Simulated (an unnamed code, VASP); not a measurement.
# SiC: VASP beside the unnamed code

```
Si C
1.0
     3.07569    0.00000    0.00000
    -1.53785    2.66363    0.00000
     0.00000    0.00000   10.07065
Si C
4 4
Direct
  0.00000 0.00000 0.18789
  0.00000 0.00000 0.68789
  0.33333 0.66667 0.43784
  0.66667 0.33333 0.93784
  0.00000 0.00000 0.00046
  0.00000 0.00000 0.50046
  0.33333 0.66667 0.24980
  0.66667 0.33333 0.74980
```

The cell is a database's computed one.

Alike in both runs: task relaxation of cell and atoms; functional PBEsol; dispersion D4; k mesh 10 × 10 × 3; occupations fermi-dirac, width 0.05 eV; no spin polarisation.

|  | VASP | unnamed code |
| --- | --- | --- |
| version | VASP 6.6.1 | unnamed code |
| potentials or method | VASP PAW PBE potentials, release 64 (Si, C) | unnamed-code PAW |
| plane-wave cutoff (eV) | 600 | 420 |
| valence electrons in the cell | 32 | 32 |

```csv
,VASP,unnamed code,unnamed code less VASP
"gap on the k mesh at the Fermi level, each at its own relaxed structure (eV)",2.11,2.12,+0.009
relaxed volume (Å³/atom),10.23,10.22,-0.010
relaxed cell length with the largest relative difference (Å),10.043,10.038,-0.0046
```

Caveats: the PAW data sets were made with another functional, which shifts forces and pressure a little (VASP); an odd mesh through Γ misses points on the zone boundary, where band edges often lie (VASP); odd divisions of the mesh miss points on the zone boundary, where band edges often lie, so the gap on the mesh can be too wide (unnamed code); the plane-wave basis is chosen anew once the cell has moved, so the energies of steps on either side of that aren't comparable (unnamed code); the PAW data sets come from PBE, with cores solved anew for the run's functional, which leaves a small shift of forces and pressure (unnamed code). PBEsol gaps usually lie below the measured ones, often by a third to a half.

Run times:

- unnamed code: 10 s of wall time on 4 threads of an Intel Xeon at 2.7 GHz, started by `dft run input.yaml --threads 4 --pin off --max-ram 11264MiB --backend cpu --events-out ev --progress --plain --runs-dir out`.

Each time is that of a single run on a host shared with other jobs, which can slow it. The unnamed code's time covers its whole relaxation, of 6 steps. The unnamed code was a development build.
